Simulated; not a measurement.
CdAg (Pm-3m) under several functionals

Plane-wave DFT with scalar-relativistic PAW potentials. The same structure was relaxed (cell and atoms, symmetry kept) in separate runs at each level. No spin polarisation.

| level | cutoff (eV) | k mesh | V (Å³/atom) | a (Å) | B0 (GPa) |
| --- | --- | --- | --- | --- | --- |
| LDA | 420 | 12×12×12 | 17.395 | 3.265 | – |
| PBEsol | 420 | 12×12×12 | 18.128 | 3.310 | 97 |
| PBE | 420 | 12×12×12 | 19.443 | 3.388 | – |

Problem. Where does r2SCAN (500 eV, k mesh 12×12×12) fall?

Solution. V (Å³/atom) 18.738, a (Å) 3.346, B0 (GPa) 87. Its volume is between those of PBEsol and PBE. The usual order of volumes, LDA < PBEsol < PBE, holds here (17.395, 18.128, 19.443 Å³/atom). As a rule LDA overbinds; PBEsol, built on the gradient expansion of slowly varying densities, lies between LDA and PBE; PBE's stronger gradient term for exchange weakens bonds. r2SCAN lies 3.6 % under PBE in volume. B0 goes from 96.6 to 86.9 GPa as the volume grows by 3.4 %; on one curve with B' = 5.6 the volume alone, B ∝ V^(−B'), would give 80.1 GPa, and the rest of the difference is the functional's own stiffness.

Run times: 18 of the runs behind this (inputs of 2 atoms) took 3.2 to 35 s of wall time each (median 5.8 s), on 1 to 4 threads of various Arm Neoverse and Intel Xeon processors. The hosts were shared with other jobs. The program was a development build.
